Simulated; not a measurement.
Wires are cut from relaxed bulk LiPb (Pm-3m, 21.72 Å³/atom, gap on the mesh 0.00 eV); atoms and period are relaxed, and energies count from that bulk.

The calculation used DFT PBEsol, scalar-relativistic, plane waves, PAW.

Cutoff 420 eV, Gaussian smearing of 0.05 eV, energies at zero smearing, symmetry of each start kept, no spin polarisation.

| start | atoms | k mesh | excess energy (eV per host atom) | line energy (eV/Å) | period (Å) | gap on the mesh (eV) | highest filled level or Fermi level under vacuum (eV) |
| --- | --- | --- | --- | --- | --- | --- | --- |
| [001] wire, 12 host atoms a period | 12 | 1×1×15 | 0.302 | 1.102 | 3.292 | 0 | 3.37 |
| [001] wire, 16 host atoms a period | 16 | 1×1×15 | 0.271 | 1.292 | 3.355 | 0 | 3.24 |

Spin-orbit coupling is left out, which matters for the bands of heavy elements.

Each run keeps its start's symmetry and one magnetic start, so lower states can exist.

Cost: 2 runs of about 8.9 core-minutes in all, on AMD EPYC 9R45 (Zen 5) (shared hosts).